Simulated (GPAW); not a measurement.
# NaCl (Fm-3m) in GPAW: settings compared

One crystal, NaCl, is run at these levels: PBEsol, r2SCAN, LDA; tasks: band structure, equation of state, dielectric tensor.

Everything below comes from runs of GPAW 26.7.0. Logs are shortened: lines on timing, memory, paths and dates and some standing lists are left out, and cuts for length are marked. The log counts tension as positive stress, the text compression.

**What was measured.**

From a printed reference work, textbook, for a bulk crystal of NaCl at 80 K: high-frequency dielectric constant 2.34.

The results are compared with them further down.

### Step 1. The crystal as given

The structure is cubic, space group Fm-3m (No. 225). The conventional cell has a = 5.588 Å, b = 5.588 Å, c = 5.588 Å, α = 90.00°, β = 90.00°, γ = 90.00°. Around Cl (site symmetry m-3m) lie 6 Na at 2.79 Å. Na (site symmetry m-3m) has 6 Cl at 2.79 Å as nearest neighbours.

The cell is a database's computed one.

### Step 2. Band structure, PBEsol, 19.30 Å³/atom

The input, run.py:

```python
from ase import Atoms
from ase.dft.bandgap import bandgap
from ase.io import write
from ase.units import GPa
from gpaw import GPAW, PW, setup_paths

setup_paths.insert(0, '.')

atoms = Atoms(['Cl', 'Na'],
              cell=[[0.0, 2.682300689, 2.682300689],
                    [2.682300689, 0.0, 2.682300689],
                    [2.682300689, 2.682300689, 0.0]],
              scaled_positions=[[0.5, 0.5, 0.5],
                                [0.0, 0.0, 0.0]],
              pbc=True)

calc = GPAW(mode=PW(800),
            xc='PBEsol',
            kpts={'size': (8, 8, 8), 'gamma': True},
            occupations={'name': 'fermi-dirac', 'width': 0.05},
            nbands=15,
            convergence={'density': 1e-05, 'energy': 1e-05},
            maxiter=150,
            txt='gpaw.txt')
atoms.calc = calc
energy = atoms.get_potential_energy()
forces = atoms.get_forces()
stress = atoms.get_stress()
calc.write('gs.gpw')
write('result.traj', atoms)
print(f'Energy: {energy:.6f} eV')
print('Forces (eV/A):')
print(forces.round(4))
print('Stress (GPa):', (stress / GPa).round(3))
print('Fermi level:', round(calc.get_fermi_level(), 4), 'eV')
print(f'Gap: {bandgap(calc)[0]:.4f} eV, direct: {bandgap(calc, direct=True)[0]:.4f} eV')

path = atoms.cell.bandpath('GXWKGLUWLK,UX', npoints=100, eps=1e-4)
bs_calc = calc.fixed_density(kpts=path, symmetry='off', nbands=25,
                             convergence={'bands': 'CBM+6.0', 'eigenstates': 1e-6}, txt='bands.txt')
bs = bs_calc.band_structure()
bs.write('bs.json')
print(f'Gap on the path: {bandgap(bs_calc)[0]:.4f} eV')
```

Potentials or basis: PAW data sets generated in the run's folder for this functional, pw.

Launch:

```bash
$ gpaw-setup -f PBEsol Cl Na
$ OMP_NUM_THREADS=1 python run.py
```

gpaw.txt:

```text
__  _  _
 | _ |_)|_||  |
 |__||  | ||/\| - 26.7.0

Input parameters:
  mode=PW(ecut=800.0),
  convergence={'density': 1e-05, 'energy': 1e-05},
  kpts=MonkhorstPack(size=(8, 8, 8), gamma=True),
  maxiter=150,
  nbands=15,
  occupations=Occupations(name='fermi-dirac', width=0.05),
  xc=XC(name='PBEsol')

Diagonalizing LCAO Hamiltonian
Converting LCAO to pw mode

               Cl

       Na

Atoms  # Å, Bohr magnetons
|   | symbol |        x |        y |        z |    initial magnetic moments |
|---|--------|----------|----------|----------|-----------------------------|
| 0 |     Cl | 2.682301 | 2.682301 | 2.682301 | ( 0.0000,  0.0000,  0.0000) |
| 1 |     Na | 0.000000 | 0.000000 | 0.000000 | ( 0.0000,  0.0000,  0.0000) |

Unit cell  # Å
| periodic |        x |        y |        z |  lengths |    angles |
|----------|----------|----------|----------|----------|-----------|
|      yes | 0.000000 | 2.682301 | 2.682301 | 3.793346 | 60.000000 |
|      yes | 2.682301 | 0.000000 | 2.682301 | 3.793346 | 60.000000 |
|      yes | 2.682301 | 2.682301 | 0.000000 | 3.793346 | 60.000000 |

Number of symmetries: 48
Symmetry operations  # r_c * U_cc + t_c -> r_c
|    | kind |            matrix            |
|----|------|------------------------------|
|  0 |  σ   |  1, 0, 0,  1, 0,-1,  1,-1, 0 |
|  1 |  C2  |  1, 0, 0,  1,-1, 0,  1, 0,-1 |
|  2 |  E   |  1, 0, 0,  0, 1, 0,  0, 0, 1 |
|  3 |  σ   |  1, 0, 0,  0, 0, 1,  0, 1, 0 |
|  4 |  C4  |  1, 0,-1,  1, 0, 0,  1,-1, 0 |
|  5 |  S6  |  1, 0,-1,  1,-1, 0,  1, 0, 0 |
|  6 |  σ   |  1, 0,-1,  0, 1,-1,  0, 0,-1 |
|  7 |  C3  |  1, 0,-1,  0, 0,-1,  0, 1,-1 |
|  8 |  S6  |  1,-1, 0,  1, 0, 0,  1, 0,-1 |
|  9 |  C4  |  1,-1, 0,  1, 0,-1,  1, 0, 0 |
| 10 |  C3  |  1,-1, 0,  0,-1, 1,  0,-1, 0 |
| 11 |  σ   |  1,-1, 0,  0,-1, 0,  0,-1, 1 |
| 12 |  σ   |  0, 1, 0,  1, 0, 0,  0, 0, 1 |
| 13 |  C4  |  0, 1, 0,  0, 1,-1, -1, 1, 0 |
| 14 |  C3  |  0, 1, 0,  0, 0, 1,  1, 0, 0 |
| 15 |  S6  |  0, 1, 0, -1, 1, 0,  0, 1,-1 |
| 16 |  C2  |  0, 1,-1,  1, 0,-1,  0, 0,-1 |
| 17 |  σ   |  0, 1,-1,  0, 1, 0, -1, 1, 0 |
| 18 |  S4  |  0, 1,-1,  0, 0,-1,  1, 0,-1 |
| 19 |  C4  |  0, 1,-1, -1, 1, 0,  0, 1, 0 |
| 20 |  C3  |  0, 0, 1,  1, 0, 0,  0, 1, 0 |
| 21 |  σ   |  0, 0, 1,  0, 1, 0,  1, 0, 0 |
| 22 |  S6  |  0, 0, 1,  0,-1, 1, -1, 0, 1 |
| 23 |  C4  |  0, 0, 1, -1, 0, 1,  0,-1, 1 |
| 24 |  S4  |  0, 0,-1,  1, 0,-1,  0, 1,-1 |
| 25 |  C3  |  0, 0,-1,  0, 1,-1,  1, 0,-1 |
| 26 |  C2  |  0, 0,-1,  0,-1, 0, -1, 0, 0 |
| 27 |  S6  |  0, 0,-1, -1, 0, 0,  0,-1, 0 |
| 28 |  S4  |  0,-1, 1,  1,-1, 0,  0,-1, 0 |
| 29 |  C4  |  0,-1, 1,  0, 0, 1, -1, 0, 1 |
| 30 |  C2  |  0,-1, 1,  0,-1, 0,  1,-1, 0 |
| 31 |  σ   |  0,-1, 1, -1, 0, 1,  0, 0, 1 |
| 32 |  C3  |  0,-1, 0,  1,-1, 0,  0,-1, 1 |
| 33 |  S6  |  0,-1, 0,  0, 0,-1, -1, 0, 0 |
| 34 |  S4  |  0,-1, 0,  0,-1, 1,  1,-1, 0 |
| 35 |  C2  |  0,-1, 0, -1, 0, 0,  0, 0,-1 |
| 36 |  C2  | -1, 1, 0,  0, 1, 0,  0, 1,-1 |
| 37 |  S6  | -1, 1, 0,  0, 1,-1,  0, 1, 0 |
| 38 |  S4  | -1, 1, 0, -1, 0, 1, -1, 0, 0 |
| 39 |  C3  | -1, 1, 0, -1, 0, 0, -1, 0, 1 |
| 40 |  S6  | -1, 0, 1,  0, 0, 1,  0,-1, 1 |
| 41 |  C2  | -1, 0, 1,  0,-1, 1,  0, 0, 1 |
| 42 |  C3  | -1, 0, 1, -1, 1, 0, -1, 0, 0 |
| 43 |  S4  | -1, 0, 1, -1, 0, 0, -1, 1, 0 |
| 44 |  C2  | -1, 0, 0,  0, 0,-1,  0,-1, 0 |
| 45 |  i   | -1, 0, 0,  0,-1, 0,  0, 0,-1 |
| 46 |  σ   | -1, 0, 0, -1, 1, 0, -1, 0, 1 |
| 47 |  C2  | -1, 0, 0, -1, 0, 1, -1, 1, 0 |

BZ-sampling:
  Number of BZ points: 512
  Number of IBZ points: 29

  Monkhorst-Pack size: [8, 8, 8]
  Monkhorst-Pack shift: [0.0625, 0.0625, 0.0625]

K-points  # in reciprocal-cell coordinates
|     |                                coordinates |     weight |
|-----|--------------------------------------------|------------|
|   0 | (  0.00000000,   0.00000000,   0.00000000) | 0.00195312 |
|   1 | (  0.12500000,   0.12500000,   0.00000000) | 0.01171875 |
|   2 | (  0.12500000,   0.12500000,   0.12500000) | 0.01562500 |
|   3 | (  0.25000000,   0.12500000,   0.12500000) | 0.02343750 |
|   4 | (  0.25000000,   0.25000000,   0.00000000) | 0.01171875 |
|   5 | (  0.25000000,   0.25000000,   0.12500000) | 0.04687500 |
|   6 | (  0.25000000,   0.25000000,   0.25000000) | 0.01562500 |
|   7 | (  0.37500000,   0.25000000,  -0.37500000) | 0.04687500 |
|   8 | (  0.37500000,   0.25000000,   0.12500000) | 0.04687500 |
|   9 | (  0.37500000,   0.25000000,   0.25000000) | 0.04687500 |
| ... |                                            |            |
|  28 | (  0.50000000,   0.50000000,   0.50000000) | 0.00781250 |

Plane wave coefficients: 2012
Cutoff: 800.0 eV

Spin-components: 1 (collinear spins)
Bands:           15
Projectors:      10
Spin-degeneracy: 2
Datatype:        complex128

Parallelization:
  kpt:    1
  domain: 1
  band:   1

Density:
  Valence electrons: 14.0
  Components: 1
  Grid points: [25 25 25]
  Charge: 0.0  # |e|

Potential:
  Grid points: [25 25 25]

species:
  Cl:
    name:    Chlorine
    Z:       17.0
    valence: 7
    core:    10
    charge:  0.0  # [|e|]
    compensation charges:
      type: gauss
      rc: 0.25  # [Å]
      lmax: 2
    cutoffs:
      filter: 1.40  # [Å]
      core: 1.49  # [Å]
    projectors
    | kind |    occ | energy [eV] | rcut [Å] |
    |------|--------|-------------|----------|
    |   3s |  2.000 |     -20.615 |    0.794 |
    |   3p |  5.000 |      -8.561 |    0.794 |
    |    s |        |       6.597 |    0.794 |
    |    p |        |      18.651 |    0.794 |
    |    d |        |       0.000 |    0.794 |

    Using partial waves for Cl as LCAO basis

  Na:
    name:    Sodium
    Z:       11.0
    valence: 7
    core:    4
    charge:  0.0  # [|e|]
    compensation charges:
      type: gauss
      rc: 0.37  # [Å]
      lmax: 2
    cutoffs:
      filter: 2.17  # [Å]
      core: 2.59  # [Å]
    projectors
    | kind |    occ | energy [eV] | rcut [Å] |
    |------|--------|-------------|----------|
    |   3s |  1.000 |      -2.705 |    1.201 |
    |   2p |  6.000 |     -28.654 |    1.217 |
    |   3p |  0.000 |      -0.730 |    1.217 |
    |    s |        |      24.506 |    1.201 |
    |    d |        |       0.000 |    1.238 |

    Using partial waves for Na as LCAO basis

Reference energy: -16944.086710  # eV

eigensolver:
  PPCG
  Converge bands: occupied
  niter=2

density mixing:
  MSR1-Mixer
  Pratt-step length: 0.05
  Maximum mixing coefficient: 0.75
  Old densities: 10
  SVD Regularization: 0.005
  Good broyden scale: 1.0
  Trust region scale: 1.0
  Backstep threshold: 4.0
  History deletion threshold: 6.0
  Fourier metric: weight=20.0, sigma=0.015

occupation numbers:
  Fermi-Dirac:
    width: 0.0500  # eV

poisson solver:
  ecut: 6400.0  # eV

xc functional:
  name: PBEsol with 2 nearest neighbor stencil

convergence criteria:
- Maximum integral of absolute [dens]ity change: 1e-05 electrons / valence electron
- Maximum [total energy] change in last 3 cyles: 1e-05 eV / valence electron
- Maximum integral of absolute [eigenst]ate change: 4e-08 eV^2 / valence electron
maximum number of iterations: 150

SCF iterations
|iter     | |      energy | eigst |  dens |
|---------|-|-------------|-------|-------|
|iter:   1| |   -6.978907 | -0.59 |       |
|iter:   2| |   -6.968246 | -2.82 | -1.40 |
|iter:   3| |   -6.923218 | -2.46 | -1.43 |
|iter:   4| |   -6.925490 | -4.17 | -1.94 |
|iter:   5| |   -6.926016 | -4.75 | -2.41 |
|iter:   6| |   -6.926028 | -6.18 | -3.41 |
|iter:   7| |   -6.926029c| -7.21 | -3.83 |
|iter:   8| |   -6.926030c| -7.92c| -5.14c|

Converged in 8 steps
Energy contributions relative to reference atoms: (reference = -16944.086710)

Energy contributions:
  Kinetic:          11.811124
  Coulomb:         -10.977809
  Zero:              0.037657
  External:          0.000000
  Xc:               -7.797002
  Entropy:           0.000000
  Spinorbit:         0.000000
  ----------------------------
  Free energy:      -6.926030
  Extrapolated:     -6.926030

dipole moment: (-5.009117, -5.009117, -5.009117)  # |e|*Ang

Fermi level: 2.802
Eigenvalues  # (at kpt = [0.000, 0.000, 0.000])
| band index |      eig [eV] | occ [0-2] |
|------------|---------------|-----------|
|          0 |       -20.021 |     2.000 |
|          1 |       -20.021 |     2.000 |
|          2 |       -20.021 |     2.000 |
|          3 |       -12.629 |     2.000 |
|          4 |         0.413 |     2.000 |
|          5 |         0.413 |     2.000 |
|          6 |         0.413 |     2.000 |
|          7 |         5.971 |     0.000 |
|          8 |        11.402 |     0.000 |
|          9 |        11.402 |     0.000 |
|         10 |        11.402 |     0.000 |
|         11 |        13.714 |     0.000 |
|         12 |        13.714 |     0.000 |
|         13 |        15.591 |     0.000 |
|         14 |        19.004 |     0.000 |

Gap: 5.558 eV
Transition (v -> c):
  (s=0, k=0, n=6, [0.00, 0.00, 0.00]) -> (s=0, k=0, n=7, [0.00, 0.00, 0.00])
No difference between direct/indirect transitions

Forces  # eV/Ang
|        x |        y |        z |
|----------|----------|----------|
| -0.00000 | -0.00000 | -0.00000 |  # Cl   0
|  0.00000 | -0.00000 | -0.00000 |  # Na   1

Stress tensor  # eV/Ang^3
|         x |         y |         z |
|-----------|-----------|-----------|
| -0.029446 |  0.000000 |  0.000000 |
|  0.000000 | -0.029446 | -0.000000 |
|  0.000000 | -0.000000 | -0.029446 |

# Writing to gs.gpw (mode='')
```

Run time: 29 s. Hardware: 1 thread of Intel Xeon 6975P-C (Granite Rapids), shared host; peak memory 0.31 GiB.

Results:

```
Free energy             : -6.9260 eV
Pressure                : 4.7 GPa
Band gap on the k mesh  : 5.56 eV, direct
Band gap along the path : 5.56 eV, direct
```

Caveat: the density grid can change from cell to cell, which puts small steps into energies and stress.

### Step 3. Band structure, PBEsol, 20.53 Å³/atom

Changes to run.py since step 2:

```diff
@@ -9,5 +9,5 @@
 atoms = Atoms(['Cl', 'Na'],
-              cell=[[0.0, 2.682300689, 2.682300689],
-                    [2.682300689, 0.0, 2.682300689],
-                    [2.682300689, 2.682300689, 0.0]],
+              cell=[[0.0, 2.7381819533, 2.7381819533],
+                    [2.7381819533, 0.0, 2.7381819533],
+                    [2.7381819533, 2.7381819533, 0.0]],
               scaled_positions=[[0.5, 0.5, 0.5],
@@ -38,3 +38,3 @@
 path = atoms.cell.bandpath('GXWKGLUWLK,UX', npoints=100, eps=1e-4)
-bs_calc = calc.fixed_density(kpts=path, symmetry='off', nbands=25,
+bs_calc = calc.fixed_density(kpts=path, symmetry='off', nbands=26,
                              convergence={'bands': 'CBM+6.0', 'eigenstates': 1e-6}, txt='bands.txt')
```

Potentials or basis: PAW data sets generated in the run's folder for this functional, pw.

Launch:

```bash
$ gpaw-setup -f PBEsol Cl Na
$ OMP_NUM_THREADS=1 python run.py
```

It took 50 s on 1 thread of Intel Xeon 6975P-C (Granite Rapids), shared host; peak memory 0.33 GiB.

It converged, with:

```yaml
Free_energy: -6.9781 eV
Pressure: 2.2 GPa
Band_gap_on_the_k_mesh: 5.29 eV, direct
Band_gap_along_the_path: 5.29 eV, direct
```

Caveat: the density grid can change from cell to cell, which puts small steps into energies and stress.

### Step 4. Equation of state, r2SCAN

The input, run.py:

```python
from ase import Atoms
from ase.eos import EquationOfState
from ase.io import Trajectory
from ase.units import GPa
from gpaw import GPAW, PW

atoms = Atoms(['Cl', 'Na'],
              cell=[[0.0, 2.7940632177, 2.7940632177],
                    [2.7940632177, 0.0, 2.7940632177],
                    [2.7940632177, 2.7940632177, 0.0]],
              scaled_positions=[[0.5, 0.5, 0.5],
                                [0.0, 0.0, 0.0]],
              pbc=True)

traj = Trajectory('eos.traj', 'w')
volumes, energies = [], []
for x in [0.94, 0.96, 0.98, 1.0, 1.02, 1.04, 1.06]:
    a = atoms.copy()
    a.set_cell(atoms.cell * x**(1 / 3), scale_atoms=True)
    calc = GPAW(mode=PW(800),
                xc='MGGA_X_R2SCAN+MGGA_C_R2SCAN',
                kpts={'size': (8, 8, 8), 'gamma': True},
                occupations={'name': 'fermi-dirac', 'width': 0.05},
                nbands=15,
                convergence={'density': 1e-05, 'energy': 1e-05},
                maxiter=150,
                txt=f'eos-{x:.2f}.txt')
    a.calc = calc
    energies.append(a.get_potential_energy(force_consistent=True))
    volumes.append(a.get_volume())
    p = -a.get_stress()[:3].mean() / GPa
    calc.write(f'eos-{x:.2f}.gpw')
    traj.write(a)
    print(f'{x:.2f} {volumes[-1]:10.4f} A^3 {energies[-1]:14.6f} eV {p:9.3f} GPa', flush=True)

v0, e0, B = EquationOfState(volumes, energies, eos='birchmurnaghan').fit()
print(f'V0 = {v0:.4f} A^3, E0 = {e0:.6f} eV, B0 = {B / GPa:.2f} GPa')
```

Potentials or basis: GPAW PAW data sets (gpaw-data 1.2.1), pw.

Launch:

```bash
$ OMP_NUM_THREADS=1 python run.py
```

The program printed:

```text
__  _  _
 | _ |_)|_||  |
 |__||  | ||/\| - 26.7.0

Input parameters:
  mode=PW(ecut=800.0),
  convergence={'density': 1e-05, 'energy': 1e-05},
  kpts=MonkhorstPack(size=(8, 8, 8), gamma=True),
  maxiter=150,
  nbands=15,
  occupations=Occupations(name='fermi-dirac', width=0.05),
  xc=XC(name='MGGA_X_R2SCAN+MGGA_C_R2SCAN')

Diagonalizing LCAO Hamiltonian
Converting LCAO to pw mode

                Cl

       Na

Atoms  # Å, Bohr magnetons
|   | symbol |        x |        y |        z |    initial magnetic moments |
|---|--------|----------|----------|----------|-----------------------------|
| 0 |     Cl | 2.737026 | 2.737026 | 2.737026 | ( 0.0000,  0.0000,  0.0000) |
| 1 |     Na | 0.000000 | 0.000000 | 0.000000 | ( 0.0000,  0.0000,  0.0000) |

Unit cell  # Å
| periodic |        x |        y |        z |  lengths |    angles |
|----------|----------|----------|----------|----------|-----------|
|      yes | 0.000000 | 2.737026 | 2.737026 | 3.870739 | 60.000000 |
|      yes | 2.737026 | 0.000000 | 2.737026 | 3.870739 | 60.000000 |
[... 210 lines left out ...]
  Coulomb:          -8.985057
  Zero:             -0.053391
  External:          0.000000
  Xc:              -14.513698
  Entropy:          -0.000000
  Spinorbit:         0.000000
  ----------------------------
  Free energy:     -13.524718
  Extrapolated:    -13.524718

dipole moment: (-5.060197, -5.060197, -5.060197)  # |e|*Ang

Fermi level: 3.782
Eigenvalues  # (at kpt = [0.000, 0.000, 0.000])
| band index |      eig [eV] | occ [0-2] |
|------------|---------------|-----------|
|          0 |       -21.696 |     2.000 |
|          1 |       -21.696 |     2.000 |
|          2 |       -21.696 |     2.000 |
|          3 |       -13.827 |     2.000 |
|          4 |        -0.383 |     2.000 |
|          5 |        -0.383 |     2.000 |
|          6 |        -0.383 |     2.000 |
|          7 |         5.913 |     0.000 |
|          8 |        11.416 |     0.000 |
|          9 |        11.416 |     0.000 |
|         10 |        11.416 |     0.000 |
|         11 |        13.734 |     0.000 |
|         12 |        13.734 |     0.000 |
|         13 |        15.625 |     0.000 |
|         14 |        18.972 |     0.000 |

Gap: 6.296 eV
Transition (v -> c):
  (s=0, k=0, n=6, [0.00, 0.00, 0.00]) -> (s=0, k=0, n=7, [0.00, 0.00, 0.00])
No difference between direct/indirect transitions

Stress tensor  # eV/Ang^3
|         x |         y |         z |
|-----------|-----------|-----------|
| -0.015767 |  0.000000 |  0.000000 |
|  0.000000 | -0.015767 | -0.000000 |
|  0.000000 | -0.000000 | -0.015767 |

# Writing to eos-0.94.gpw (mode='')
```

eos-0.98.txt:

```text
SCF iterations
|iter     | |      energy | eigst |  dens |
|---------|-|-------------|-------|-------|
|iter:   1| |  -15.025692 | -0.70 |       |
|iter:   2| |  -13.571195 | -1.42 | -1.35 |
|iter:   3| |-13230.532683 | +2.97 | -1.31 |
|iter:   4| |    3.674120 | +1.65 | +0.99 |
|iter:   5| |  -13.768328 | +0.99 | -0.56 |
[... 46 lines left out ...]
|         13 |        15.167 |     0.000 |
|         14 |        18.263 |     0.000 |

Gap: 6.105 eV
Transition (v -> c):
  (s=0, k=0, n=6, [0.00, 0.00, 0.00]) -> (s=0, k=0, n=7, [0.00, 0.00, 0.00])
No difference between direct/indirect transitions

Stress tensor  # eV/Ang^3
|         x |         y |         z |
|-----------|-----------|-----------|
| -0.006460 |  0.000000 |  0.000000 |
|  0.000000 | -0.006460 | -0.000000 |
|  0.000000 | -0.000000 | -0.006460 |

# Writing to eos-0.98.gpw (mode='')
```

Wall time 16 min (1 thread of AMD EPYC 7R43 (Zen 3), shared host); peak memory 0.62 GiB.

What came out:

* Equilibrium volume: 22.15 Å³/atom (rough: see the caveat)
* Bulk modulus: 28 GPa (rough)

Energy against volume, from the lowest point:
| volume (Å³/atom) | energy (meV/atom) |
| --- | --- |
| 20.504 | 12.14 |
| 20.940 | 6.26 |
| 21.376 | 2.42 |
| 21.813 | 0.41 |
| 22.249 | 0.00 |
| 22.685 | 1.02 |
| 23.121 | 3.34 |

Caveat: the PAW data sets were made with another functional, which shifts forces and pressure a little.

(Part 1 of 2 ends here.)
